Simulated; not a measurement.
All numbers below come from an electronic-structure code, DFT PBE+D3(BJ), scalar-relativistic, plane waves, PAW.

Structure of MgCl2:

```yaml
crystal:
  lattice:
    - [3.62370, 0.00000, 0.00000]
    - [-1.81185, 3.13822, 0.00000]
    - [0.00000, 0.00000, 5.85860]
  atoms:
    - { symbol: Mg, position: [0.00000, 0.00000, 0.00000] }
    - { symbol: Cl, position: [0.33333, 0.66667, 0.23500] }
    - { symbol: Cl, position: [0.66667, 0.33333, 0.76500] }
```

Cutoff 420 eV; k points 9×9×4 on the computed 3-atom cell (Γ-centred); Gaussian smearing, width 0.02 eV; no spin polarisation.

Levels along Γ–M–K–Γ–A–L–H–A | L–M | H–K, in eV from a zero inside the gap, sorted by energy at each point. Points in fractions of the primitive reciprocal vectors: Γ (0.000 0.000 0.000), M (0.500 0.000 0.000), K (0.333 0.333 0.000), A (0.000 0.000 0.500), L (0.500 0.000 0.500), H (0.333 0.333 0.500).
```
point k (1/Å, with 2π) band 9  band 10  band 11  band 12  band 13  band 14  band 15
    Γ             0.000   -3.48    -3.04    -3.04    -2.77     2.77     4.28     7.45
    -             0.143   -3.53    -3.20    -3.05    -2.78     2.98     4.48     7.08
    -             0.286   -3.64    -3.58    -3.09    -2.82     3.51     4.95     6.54
    -             0.429   -4.03    -3.80    -3.15    -2.92     4.11     5.24     6.35
    -             0.572   -4.40    -3.95    -3.23    -3.06     4.42     5.13     6.22
    -             0.715   -4.54    -4.07    -3.30    -3.25     4.25     5.15     5.84
    -             0.858   -4.44    -4.16    -3.45    -3.35     4.04     5.15     5.55
    M             1.001   -4.36    -4.19    -3.56    -3.37     3.96     5.14     5.44
    -             1.084   -4.35    -4.24    -3.55    -3.41     4.03     5.22     5.45
    -             1.166   -4.37    -4.33    -3.56    -3.52     4.21     5.44     5.49
    -             1.249   -4.56    -4.29    -3.68    -3.57     4.42     5.62     5.77
    -             1.331   -4.77    -4.27    -3.85    -3.60     4.56     5.89     6.16
    -             1.414   -4.96    -4.31    -3.93    -3.65     4.59     6.30     6.53
    -             1.496   -5.09    -4.40    -3.90    -3.73     4.58     6.69     6.79
    K             1.579   -5.13    -4.45    -3.82    -3.82     4.57     6.91     6.91
    -             1.744   -4.99    -4.28    -4.02    -3.60     4.64     6.55     6.84
    -             1.909   -4.84    -4.11    -3.96    -3.36     4.83     6.26     6.58
    -             2.074   -4.82    -3.95    -3.63    -3.14     4.95     5.78     6.50
    -             2.240   -4.50    -3.71    -3.35    -2.97     4.49     5.82     5.92
    -             2.405   -3.95    -3.50    -3.16    -2.84     3.72     5.17     6.33
    -             2.570   -3.56    -3.23    -3.06    -2.78     3.05     4.54     6.99
    Γ             2.735   -3.48    -3.04    -3.04    -2.77     2.77     4.28     7.45
    -             2.812   -3.48    -3.04    -3.04    -2.82     2.82     4.29     7.44
    -             2.888   -3.47    -3.05    -3.05    -2.96     2.96     4.30     7.41
    -             2.965   -3.46    -3.17    -3.06    -3.06     3.16     4.32     7.37
    -             3.041   -3.44    -3.41    -3.08    -3.08     3.40     4.34     7.34
    -             3.118   -3.43    -3.43    -3.10    -3.10     3.63     4.34     7.31
    -             3.195   -3.42    -3.42    -3.11    -3.11     3.81     4.32     7.29
    A             3.271   -3.41    -3.41    -3.11    -3.11     3.88     4.31     7.28
    -             3.414   -3.45    -3.45    -3.22    -3.13     4.03     4.50     7.12
    -             3.557   -3.55    -3.53    -3.44    -3.19     4.35     4.97     6.66
    -             3.700   -3.75    -3.69    -3.47    -3.28     4.53     5.35     6.28
    -             3.843   -3.86    -3.83    -3.46    -3.37     4.41     5.23     6.20
    -             3.986   -3.94    -3.85    -3.46    -3.46     4.17     4.99     6.03
    -             4.129   -4.02    -3.78    -3.52    -3.47     3.98     4.86     5.83
    L             4.272   -4.05    -3.74    -3.54    -3.49     3.92     4.82     5.74
    -             4.355   -4.13    -3.80    -3.52    -3.46     3.98     4.88     5.78
    -             4.437   -4.32    -3.94    -3.47    -3.39     4.17     5.05     5.88
    -             4.520   -4.56    -4.13    -3.43    -3.34     4.43     5.30     6.02
    -             4.603   -4.83    -4.33    -3.40    -3.30     4.72     5.58     6.15
    -             4.685   -5.10    -4.53    -3.36    -3.29     4.98     5.82     6.16
    -             4.768   -5.33    -4.68    -3.33    -3.29     5.18     5.99     6.08
    H             4.850   -5.47    -4.73    -3.30    -3.30     5.25     6.03     6.03
    -             5.015   -5.15    -4.55    -3.38    -3.27     5.08     5.85     6.22
    -             5.181   -4.76    -4.20    -3.49    -3.27     4.89     5.66     6.45
    -             5.346   -4.39    -3.84    -3.57    -3.32     4.80     5.65     6.60
    -             5.511   -4.08    -3.55    -3.53    -3.37     4.73     5.72     6.28
    -             5.676   -3.74    -3.47    -3.43    -3.26     4.47     5.17     6.59
    -             5.841   -3.47    -3.45    -3.25    -3.14     4.08     4.56     7.09
    A             6.006   -3.41    -3.41    -3.11    -3.11     3.88     4.31     7.28
    L             6.006   -4.05    -3.74    -3.54    -3.49     3.92     4.82     5.74
    -             6.083   -4.06    -3.79    -3.53    -3.46     3.91     4.82     5.78
    -             6.159   -4.08    -3.90    -3.50    -3.44     3.89     4.80     5.89
    -             6.236   -4.11    -4.04    -3.46    -3.44     3.89     4.79     6.00
    -             6.313   -4.17    -4.14    -3.46    -3.43     3.91     4.80     5.99
    -             6.389   -4.27    -4.16    -3.50    -3.39     3.94     4.87     5.83
    -             6.466   -4.33    -4.18    -3.54    -3.37     3.95     5.02     5.60
    M             6.542   -4.36    -4.19    -3.56    -3.37     3.96     5.14     5.44
    H             6.542   -5.47    -4.73    -3.30    -3.30     5.25     6.03     6.03
    -             6.619   -5.45    -4.71    -3.32    -3.32     5.21     6.07     6.07
    -             6.696   -5.42    -4.67    -3.39    -3.39     5.11     6.18     6.18
    -             6.772   -5.36    -4.61    -3.48    -3.48     4.97     6.34     6.34
    -             6.849   -5.28    -4.55    -3.60    -3.60     4.82     6.53     6.53
    -             6.926   -5.21    -4.49    -3.71    -3.71     4.69     6.71     6.71
    -             7.002   -5.15    -4.46    -3.79    -3.79     4.60     6.85     6.85
    K             7.079   -5.13    -4.45    -3.82    -3.82     4.57     6.91     6.91
```

This form isn't the usual stable structure of the compound.

Cost: 1 run of about 0.37 core-minutes, on Arm Neoverse V1 (shared hosts).